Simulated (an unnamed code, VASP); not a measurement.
# BAs: VASP beside the unnamed code, part 2 of 2

Wanted: the spread between two codes on one cell, functional and k mesh. The cell is taken from a series of runs on this material, whose earlier steps may have relaxed, scaled, displaced or heated it; both programs get it as it stands.

VASP 6.6.1 and the unnamed code.

So far: The structure; the unnamed code: zone-centre phonons, LDA.

## 3. VASP: zone-centre phonons, LDA

Level of this step: LDA; plane waves and PAW (B, As) (VASP).

The same cell, functional (in two slightly different forms) and mesh now go to VASP, with its own data sets.

Lines of VASP's logs that name or quote its potential files are left out.

The input, INCAR:

```
SYSTEM = BAs
PREC = Accurate
ENCUT = 500
EDIFF = 1E-08
NELM = 120
ISMEAR = 0
SIGMA = 0.01
LREAL = .FALSE.
ALGO = Normal
GGA = PW92
NBANDS = 10
LORBIT = 11
LWAVE = .FALSE.
LCHARG = .FALSE.
ISIF = 2
IBRION = 8
LEPSILON = .TRUE.
LASPH = .TRUE.
GGA_COMPAT = .FALSE.
EFERMI = MIDGAP
KPAR = 2
```

The input, POSCAR:

```
BAs
1.0
    0.0000000000      2.2948560157      2.4027317224
    2.2948560157      0.0000000000      2.4027317224
    2.2948560157      2.2948560157      0.0000000000
B As
1 1
Direct
    0.0000000000      0.0000000000      0.0000000000
    0.7500000000      0.7500000000      0.7500000000
```

The input, KPOINTS:

```
Automatic mesh
0
Gamma
12 12 12
0 0 0
```

PAW data sets: B and As (LDA family, release 64).

Command:

```console
$ mpirun -np 2 vasp_std
```

Numbers of over 12 decimals in the logs are rounded to 6 here.

The log of the run:

```text
[banner, memory and clock lines left out]
running    2 mpi-ranks, on    1 nodes
 distrk:  each k-point on    1 cores,    2 groups
 distr:  one band on    1 cores,    1 groups

 POSCAR found type information on POSCAR B As
 POSCAR found :  2 types and       2 ions
|                                                                             |
|               ----> ADVICE to this user running VASP <----                  |
|                                                                             |
|     You enforced a specific xc type in the INCAR file but a different       |
|     [... a line on the potential file left out ...]
|     I HOPE YOU KNOW WHAT YOU ARE DOING!                                     |
|                                                                             |

 LDA part: xc-table for (Slater(with rela. corr.)+PW92), standard interpolation
 POSCAR, INCAR and KPOINTS ok, starting setup
 FFT: planning ... GRIDC
 FFT: planning ... GRID_SOFT
 FFT: planning ... GRID
 WAVECAR not read
 entering main loop
       N       E                     dE             d eps       ncg     rms          rms(c)
DAV:   1     0.107580293073E+02    0.10758E+02   -0.38115E+03  3268   0.688E+02
DAV:   2    -0.130939029640E+02   -0.23852E+02   -0.22668E+02  4476   0.108E+02
DAV:   3    -0.137539903912E+02   -0.66009E+00   -0.65886E+00  3936   0.175E+01
DAV:   4    -0.137558237572E+02   -0.18334E-02   -0.18332E-02  3970   0.994E-01
DAV:   5    -0.137558262548E+02   -0.24976E-05   -0.24976E-05  3762   0.375E-02    0.557E+00
DAV:   6    -0.129835570656E+02    0.77227E+00   -0.20105E+00  3498   0.639E+00    0.263E+00
DAV:   7    -0.128828611237E+02    0.10070E+00   -0.25913E-01  3940   0.271E+00    0.933E-01
DAV:   8    -0.128685689059E+02    0.14292E-01   -0.26634E-02  3570   0.921E-01    0.111E-01
DAV:   9    -0.128685934873E+02   -0.24581E-04   -0.73150E-04  3760   0.186E-01    0.642E-02
DAV:  10    -0.128685979723E+02   -0.44850E-05   -0.86018E-05  3522   0.555E-02    0.153E-02
DAV:  11    -0.128685992536E+02   -0.12813E-05   -0.17326E-06  3862   0.953E-03    0.144E-02
DAV:  12    -0.128685990879E+02    0.16578E-06   -0.73637E-07  3600   0.386E-03    0.307E-03
DAV:  13    -0.128685990912E+02   -0.33528E-08   -0.26421E-08  3724   0.121E-03
   1 F= -.12868599E+02 E0= -.12868599E+02  d E =0.000000E+00
 Linear response reoptimize wavefunctions to high precision
DAV:   1    -0.128685990910E+02    0.22902E-09   -0.58019E-09  3588   0.354E-04
DAV:   2    -0.128685990910E+02   -0.13586E-10   -0.11548E-10  1984   0.917E-05
 Linear response G [H, r] |phi>, progress :
  Direction:   1
       N       E                     dE             d eps       ncg     rms
RMM:   1    -0.441294155378E+02   -0.44129E+02   -0.32204E+01  8241   0.452E+01
RMM:   2    -0.347910986723E+02    0.93383E+01   -0.20614E+00  5392   0.107E+01
RMM:   3    -0.348411486452E+02   -0.50050E-01    0.93649E-02  5676   0.837E-01
RMM:   4    -0.348515796901E+02   -0.10431E-01    0.97881E-03  5835   0.863E-02
RMM:   5    -0.348524657251E+02   -0.88603E-03    0.11229E-03  5828   0.969E-03
RMM:   6    -0.348525693246E+02   -0.10360E-03    0.90099E-05  5843   0.144E-03
RMM:   7    -0.348525794214E+02   -0.10097E-04   -0.10761E-05  5171   0.400E-04
RMM:   8    -0.348525805172E+02   -0.10958E-05   -0.21658E-05  4708   0.284E-04
RMM:   9    -0.348525802899E+02    0.22731E-06   -0.18144E-05  4281   0.275E-04
RMM:  10    -0.348525799821E+02    0.30779E-06   -0.76575E-06  3882   0.275E-04
RMM:  11    -0.348525787929E+02    0.11891E-05    0.34533E-05  3387   0.276E-04
 Linear response G [H, r] |phi>, progress :
  Direction:   2
       N       E                     dE             d eps       ncg     rms
RMM:   1    -0.350189859493E+02   -0.35019E+02    0.20227E+01  8119   0.426E+01
RMM:   2    -0.298727053358E+02    0.51463E+01   -0.12516E+00  5354   0.923E+00
RMM:   3    -0.299288090264E+02   -0.56104E-01    0.96291E-02  5703   0.730E-01
RMM:   4    -0.299391434977E+02   -0.10334E-01    0.96866E-03  5876   0.757E-02
RMM:   5    -0.299400153098E+02   -0.87181E-03    0.11367E-03  5845   0.880E-03
RMM:   6    -0.299401175707E+02   -0.10226E-03    0.11759E-04  5827   0.132E-03
RMM:   7    -0.299401274397E+02   -0.98690E-05    0.20274E-05  5107   0.384E-04
RMM:   8    -0.299401285930E+02   -0.11533E-05    0.95995E-06  4761   0.276E-04
RMM:   9    -0.299401291135E+02   -0.52050E-06    0.82857E-06  4444   0.268E-04
RMM:  10    -0.299401290322E+02    0.81223E-07    0.79273E-06  4027   0.268E-04
RMM:  11    -0.299401287251E+02    0.30716E-06    0.74933E-06  3554   0.268E-04
 Linear response G [H, r] |phi>, progress :
  Direction:   3
       N       E                     dE             d eps       ncg     rms
RMM:   1    -0.388824384579E+02   -0.38882E+02   -0.10498E+01  8064   0.431E+01
RMM:   2    -0.323792303610E+02    0.65032E+01   -0.20861E+00  5298   0.948E+00
[...]
RMM:   1    -0.493188195197E+00   -0.49319E+00   -0.20999E+00  7419   0.268E+00
RMM:   2    -0.503047349002E+00   -0.98592E-02   -0.46306E-03  5408   0.350E-01
RMM:   3    -0.503066498019E+00   -0.19149E-04   -0.24441E-05  5594   0.222E-02
RMM:   4    -0.503066661133E+00   -0.16311E-06   -0.16296E-07  5644   0.183E-03
RMM:   5    -0.503066661713E+00   -0.58090E-09   -0.21822E-09  5055   0.176E-04
 change of polarisation eV/A/(eV/A) component  2 :     0.375     1.006    -0.305
[...]
RMM:   9    -0.613433165102E+00    0.20399E-05    0.15578E-09 15218   0.962E-05    0.204E-05
RMM:  10    -0.613433217788E+00   -0.52686E-07   -0.43474E-10  9330   0.238E-05    0.357E-06
 change of polarisation eV/A/(eV/A) component  2 :     0.221     1.157     0.019
 dielectric tensor                  component  2 :     1.577     9.275     0.133
 Linear response to external field, progress :
  Direction:   3
       N       E                     dE             d eps       ncg     rms          rms(c)
RMM:   1    -0.652541953558E+00   -0.65254E+00   -0.29944E+00 12637   0.295E+00
RMM:   2    -0.665635374899E+00   -0.13093E-01   -0.69756E-03  9165   0.391E-01    0.123E+00
RMM:   3    -0.650522957424E+00    0.15112E-01   -0.60177E-03  9439   0.452E-01    0.702E-01
RMM:   4    -0.669858334833E+00   -0.19335E-01   -0.78347E-03  9219   0.531E-01    0.706E-02
RMM:   5    -0.672777866126E+00   -0.29195E-02   -0.12081E-04  9559   0.704E-02    0.766E-03
RMM:   6    -0.672876039910E+00   -0.98174E-04   -0.63547E-07  9675   0.592E-03    0.420E-03
RMM:   7    -0.672920482866E+00   -0.44443E-04   -0.11929E-07  9798   0.258E-03    0.275E-04
RMM:   8    -0.672927315039E+00   -0.68322E-05   -0.98214E-10  8988   0.161E-04    0.912E-05
RMM:   9    -0.672925301412E+00    0.20136E-05   -0.62610E-11  8683   0.806E-05    0.132E-05
RMM:  10    -0.672925318567E+00   -0.17155E-07    0.40673E-11  5169   0.189E-05    0.437E-06
 change of polarisation eV/A/(eV/A) component  3 :     0.442     0.093     1.270
 dielectric tensor                  component  3 :     3.159     0.666    10.079
 Linear response DOF=           4
 Linear response progress:
  Degree of freedom:   1/  4
       N       E                     dE             d eps       ncg     rms          rms(c)
RMM:   1    -0.453189278386E-01   -0.45319E-01   -0.31217E-03 22969   0.110E+00
RMM:   2    -0.421245390669E-01    0.31944E-02   -0.10841E-03 14982   0.215E-01    0.110E-01
RMM:   3    -0.421494162426E-01   -0.24877E-04   -0.17018E-04 15797   0.755E-02    0.566E-02
RMM:   4    -0.424741566715E-01   -0.32474E-03   -0.15418E-04 15452   0.699E-02    0.764E-03
RMM:   5    -0.424572335611E-01    0.16923E-04   -0.83533E-07 16533   0.728E-03    0.803E-04
RMM:   6    -0.424554614066E-01    0.17722E-05   -0.25993E-08 16353   0.593E-04    0.279E-04
RMM:   7    -0.424545945981E-01    0.86681E-06   -0.18412E-08 16814   0.285E-04    0.504E-05
RMM:   8    -0.424546686554E-01   -0.74057E-07   -0.16855E-08 17061   0.457E-05    0.152E-05
RMM:   9    -0.424546268760E-01    0.41779E-07   -0.17768E-08 17397   0.251E-05    0.155E-06
RMM:  10    -0.424546272856E-01   -0.40961E-09   -0.17364E-08 15079   0.158E-05    0.458E-07
 first order change of Fermi-energy   0.19326E-04
 force on displaced ion       1 direction 1 : -18.780  -0.000   0.000
 Born effective charge ion    1 direction 1 :  -0.727   0.000   0.000
 Linear response progress:
  Degree of freedom:   2/  4
       N       E                     dE             d eps       ncg     rms          rms(c)
RMM:   1    -0.451350540984E-01   -0.45135E-01    0.26522E-03 13268   0.111E+00
RMM:   2    -0.422309046077E-01    0.29041E-02   -0.11121E-03  8832   0.218E-01    0.114E-01
RMM:   3    -0.422410271120E-01   -0.10123E-04   -0.19364E-04  9116   0.802E-02    0.589E-02
RMM:   4    -0.425782329114E-01   -0.33721E-03   -0.17599E-04  8962   0.746E-02    0.746E-03
RMM:   5    -0.425572628993E-01    0.20970E-04   -0.74899E-07  9549   0.732E-03    0.746E-04
RMM:   6    -0.425559783111E-01    0.12846E-05    0.27820E-09  9467   0.551E-04    0.296E-04
RMM:   7    -0.425554346451E-01    0.54367E-06    0.71268E-09  9703   0.185E-04    0.440E-05
RMM:   8    -0.425555271879E-01   -0.92543E-07    0.78931E-09  9845   0.376E-05    0.117E-05
RMM:   9    -0.425555100924E-01    0.17095E-07    0.96731E-09 10087   0.241E-05    0.150E-06
RMM:  10    -0.425555108029E-01   -0.71055E-09    0.10577E-08  9056   0.144E-05    0.710E-07
 first order change of Fermi-energy   0.37178E+01
 force on displaced ion       1 direction 3 :   0.000   0.000 -18.887
 Born effective charge ion    1 direction 3 :   0.000   0.000  -0.673
 Linear response progress:
  Degree of freedom:   3/  4
       N       E                     dE             d eps       ncg     rms          rms(c)
RMM:   1    -0.398615774638E-01   -0.39862E-01    0.24056E-02 23289   0.114E+00
RMM:   2    -0.373538277699E-01    0.25077E-02   -0.84734E-04 15265   0.213E-01    0.979E-02
RMM:   3    -0.372609586942E-01    0.92869E-04   -0.80094E-06 16299   0.260E-02    0.574E-02
RMM:   4    -0.373122654685E-01   -0.51307E-04   -0.16991E-05 16035   0.295E-02    0.316E-03
RMM:   5    -0.373059613704E-01    0.63041E-05    0.53861E-08 16853   0.229E-03    0.872E-04
RMM:   6    -0.373022105939E-01    0.37508E-05   -0.16141E-08 16772   0.415E-04    0.118E-04
RMM:   7    -0.373019435691E-01    0.26702E-06   -0.29557E-08 17244   0.527E-05    0.576E-05
RMM:   8    -0.373019404532E-01    0.31160E-08   -0.31773E-08 17020   0.266E-05    0.448E-06
 first order change of Fermi-energy  -0.78255E-05
 force on displaced ion       2 direction 1 : -18.777   0.000  -0.000
 Born effective charge ion    2 direction 1 :   0.722   0.000   0.000
 Linear response progress:
  Degree of freedom:   4/  4
       N       E                     dE             d eps       ncg     rms          rms(c)
RMM:   1    -0.400550443295E-01   -0.40055E-01    0.29815E-02 13236   0.116E+00
RMM:   2    -0.377599826225E-01    0.22951E-02   -0.89104E-04  8898   0.214E-01    0.104E-01
RMM:   3    -0.376788907502E-01    0.81092E-04   -0.12790E-05  9470   0.273E-02    0.606E-02
RMM:   4    -0.377609520114E-01   -0.82061E-04   -0.17981E-05  9285   0.306E-02    0.341E-03
RMM:   5    -0.377494531973E-01    0.11499E-04   -0.44549E-08  9854   0.272E-03    0.922E-04
RMM:   6    -0.377454824462E-01    0.39708E-05    0.14730E-08  9752   0.403E-04    0.191E-04
RMM:   7    -0.377448827881E-01    0.59966E-06    0.22075E-09  9978   0.167E-04    0.297E-05
RMM:   8    -0.377449310368E-01   -0.48249E-07    0.18405E-09 10176   0.325E-05    0.112E-05
RMM:   9    -0.377449161051E-01    0.14932E-07    0.29095E-09 10126   0.216E-05    0.114E-06
RMM:  10    -0.377449182701E-01   -0.21650E-08   -0.17586E-09  7784   0.176E-05    0.334E-07
 first order change of Fermi-energy  -0.37173E+01
 force on displaced ion       2 direction 3 :   0.000   0.000 -18.887
 Born effective charge ion    2 direction 3 :   0.000   0.000   0.670
 Born effective charges drift removed
 Linear response finished
```

From OUTCAR (step 3):

```text
ion  position               nearest neighbor table
   1  0.000  0.000  0.000-   2 2.02   2 2.02   2 2.02   2 2.02
   2  0.750  0.750  0.750-   1 2.02   1 2.02   1 2.02   1 2.02

  LATTYP: Found a body centered tetragonal cell.
 ALAT       =     3.2454165011
 C/A-ratio  =     1.4806923682

 Subroutine GETGRP returns: Found  8 space group operations
 (whereof  8 operations were pure point group operations)

The static configuration has the point symmetry D_2d.

 Found    163 irreducible k-points:

   k-points           NKPTS =    163   k-points in BZ     NKDIM =    163   number of bands    NBANDS=     10

   dimension x,y,z NGX =    24 NGY =   24 NGZ =   24
   dimension x,y,z NGXF=    48 NGYF=   48 NGZF=   48

   ENCUT  =  500.0 eV  36.75 Ry    6.06 a.u.   6.06  6.06  5.92*2*pi/ulx,y,z

   NELECT =       8.0000    total number of electrons

 k-points in reciprocal lattice and weights: Automatic mesh
   0.00000000  0.00000000  0.00000000       0.001
   0.08333333 -0.00000000  0.00000000       0.005
   0.16666667 -0.00000000  0.00000000       0.005
   0.25000000 -0.00000000  0.00000000       0.005
   0.33333333  0.00000000  0.00000000       0.005
   0.41666667 -0.00000000  0.00000000       0.005
   0.50000000 -0.00000000  0.00000000       0.002
   0.08333333  0.08333333  0.00000000       0.001
   0.16666667  0.08333333  0.00000000       0.005
[...]
-0.33333333  0.16666667  0.50000000       0.002
  -0.25000000  0.25000000  0.50000000       0.001

 average (electrostatic) potential at core
       1 -31.0005       2 -51.2175

  Total        1.8951500      1.8951500      0.1750243      0.0000000      0.0000000      0.0000000
  in kB      119.9797685    119.9797685     11.0805881      0.0000000      0.0000000      0.0000000
  external PRESSURE =      83.6800417 kB  Pullay stress =       0.0000000 kB

  energy-cutoff  :      500.00
  volume of cell :       25.31
      direct lattice vectors                 reciprocal lattice vectors
     0.000000000  2.294856016  2.402731722    -0.217878593  0.217878593  0.208096474
     2.294856016  0.000000000  2.402731722     0.217878593 -0.217878593  0.208096474
     2.294856016  2.294856016  0.000000000     0.217878593  0.217878593 -0.208096474

 POSITION                                       TOTAL-FORCE (eV/Angst)
 -----------------------------------------------------------------------------------
      0.00000      0.00000      0.00000         0.000000      0.000000      0.000000
      3.44228      3.44228      3.60410        -0.000000     -0.000000     -0.000000
 -----------------------------------------------------------------------------------
    total drift:                                0.000000      0.000000     -0.000001

 MACROSCOPIC STATIC DIELECTRIC TENSOR (including local field effects in DFT)
 ------------------------------------------------------
           9.274990     0.000000     0.000000
           0.000000     9.274990    -0.000000
           0.000000     0.000000    10.078532
 ------------------------------------------------------

 PIEZOELECTRIC TENSOR (including local field effects)  for field in x, y, z        (C/m^2)
          XX          YY          ZZ          XY          YZ          ZX
  --------------------------------------------------------------------------------
  x     0.00000     0.00000     0.00000     0.00000    -0.20449     0.00000
  y     0.00000     0.00000     0.00000     0.00000     0.00000    -0.20449
  z     0.00000     0.00000     0.00000    -0.13531     0.00000     0.00000

 BORN EFFECTIVE CHARGES (including local field effects) (in |e|, cummulative output)
 ---------------------------------------------------------------------------------
 ion    1
    1    -0.72358     0.00000     0.00000
    2     0.00000    -0.72358     0.00000
    3     0.00000     0.00000    -0.67150
 ion    2
    1     0.72358     0.00000     0.00000
    2     0.00000     0.72358     0.00000
    3     0.00000     0.00000     0.67150

 Eigenvectors and eigenvalues of the dynamical matrix
 ----------------------------------------------------

   1 f  =   22.103858 THz   138.882634 2PiTHz  737.305332 cm-1    91.414169 meV
             X         Y         Z           dx          dy          dz
      0.000000  0.000000  0.000000    -0.000000    0.000000    0.934826
      3.442284  3.442284  3.604098    -0.000000    0.000000   -0.355107

   2 f  =   22.040788 THz   138.486357 2PiTHz  735.201558 cm-1    91.153335 meV
             X         Y         Z           dx          dy          dz
      0.000000  0.000000  0.000000     0.934834   -0.000000    0.000000
      3.442284  3.442284  3.604098    -0.355086    0.000000    0.000000

   3 f  =   22.040788 THz   138.486357 2PiTHz  735.201558 cm-1    91.153335 meV
             X         Y         Z           dx          dy          dz
      0.000000  0.000000  0.000000     0.000000    0.934834   -0.000000
      3.442284  3.442284  3.604098     0.000000   -0.355086    0.000000

   4 f/i=    0.000003 THz     0.000018 2PiTHz    0.000097 cm-1     0.000012 meV
             X         Y         Z           dx          dy          dz
      0.000000  0.000000  0.000000     0.000000    0.000000    0.355107
      3.442284  3.442284  3.604098     0.000000    0.000000    0.934826

   5 f/i=    0.000492 THz     0.003091 2PiTHz    0.016407 cm-1     0.002034 meV
             X         Y         Z           dx          dy          dz
      0.000000  0.000000  0.000000     0.234920    0.266268   -0.000000
      3.442284  3.442284  3.604098     0.618474    0.701002   -0.000000

   6 f/i=    0.000492 THz     0.003091 2PiTHz    0.016407 cm-1     0.002034 meV
             X         Y         Z           dx          dy          dz
      0.000000  0.000000  0.000000    -0.266268    0.234920   -0.000000
      3.442284  3.442284  3.604098    -0.701002    0.618474   -0.000000

 MACROSCOPIC STATIC DIELECTRIC TENSOR IONIC CONTRIBUTION
 ------------------------------------------------------
           0.199360     0.000000     0.000000
           0.000000     0.199360     0.000000
           0.000000     0.000000     0.170707
 ------------------------------------------------------

 ELASTIC MODULI CONTR FROM IONIC RELAXATION (kBar)
 Direction    XX          YY          ZZ          XY          YZ          ZX
 --------------------------------------------------------------------------------
 XX           0.0000      0.0000      0.0000      0.0000      0.0000      0.0000
 YY           0.0000      0.0000      0.0000      0.0000      0.0000      0.0000
 ZZ           0.0000      0.0000      0.0000      0.0000      0.0000      0.0000
 XY           0.0000      0.0000      0.0000   -302.6329      0.0000      0.0000
 YZ           0.0000      0.0000      0.0000      0.0000   -331.7473      0.0000
 ZX           0.0000      0.0000      0.0000      0.0000      0.0000   -324.7889
 --------------------------------------------------------------------------------

 PIEZOELECTRIC TENSOR IONIC CONTR  for field in x, y, z        (C/m^2)
          XX          YY          ZZ          XY          YZ          ZX
  --------------------------------------------------------------------------------
  x     0.00000     0.00000     0.00000     0.00000     0.24199     0.00000
  y     0.00000     0.00000     0.00000     0.00000     0.00000     0.23944
  z     0.00000     0.00000     0.00000     0.21387     0.00000     0.00000
```

## 4. Side by side

Known differences besides the potentials themselves: fixed occupations in the unnamed code, narrow Gaussian smearing in VASP; VASP's response is taken on the typed mesh, the unnamed code refines its own for the field response alone; the data sets hold 18 valence electrons in the unnamed code (on its PAW soft_1 files) and 8 in VASP; the cutoff is 420 eV in the unnamed code and 500 eV in VASP; VASP's log shows a relativistic correction to its local exchange, the unnamed code's none. Total energies have different zeros and are not compared.

Compared:

```
                                     quantity  unnamed  VASP  difference
                                        ε∞ xx    9.29   9.27     +0.17 %
                                        ε∞ yy    9.29   9.27     +0.17 %
                                        ε∞ zz   10.10  10.08     +0.24 %
 Born charge of B1 (mean of the diagonal) (e)   -0.66  -0.71       +0.04
Born charge of As2 (mean of the diagonal) (e)    0.66   0.71       -0.04
                   optical mode 1 to 2 (cm⁻¹)   730.3  735.2     -0.67 %
                        optical mode 3 (cm⁻¹)   731.7  737.3     -0.75 %
```

Modes are paired by rising frequency, not by their patterns, so a pair may set unlike modes beside each other; they are those without the splitting of longitudinal modes.

## 5. Summary of results

- r.m.s. difference of the optical zone-centre modes, each program's sorted by frequency (zone-centre phonons, LDA): 5.2 cm⁻¹
- difference in optical mode 3 (zone-centre phonons, LDA): -0.8 %

**Reading.** The r.m.s. difference of the optical zone-centre modes, each program's sorted by frequency is 5.2 cm⁻¹ (zone-centre phonons, LDA). The data sets hold unlike numbers of valence electrons (18 in the unnamed code and 8 in VASP), so part of the differences may come from the potentials. Among the rows given in per cent, the largest difference of the zone-centre phonons, LDA pair is in optical mode 3, -0.8 %. Such differences can come from data sets, numerical settings and the points named under the comparisons, not from the functional's error against experiment.

[Lines on the potential files, build, host, timing and source positions are cut from VASP's logs without a mark.]

[Logs are printed without paths, hosts, clocks, repeated set-up lines and the standing remarks that a program may print on its own settings, such as how far it seeks lower states.]

[Hosts, paths, dates, database ids (printed as entryN), source tags and the programs' standing remarks are cut or masked in the printed files.]

[VASP runs that did not converge can be left out without a line of their own.]
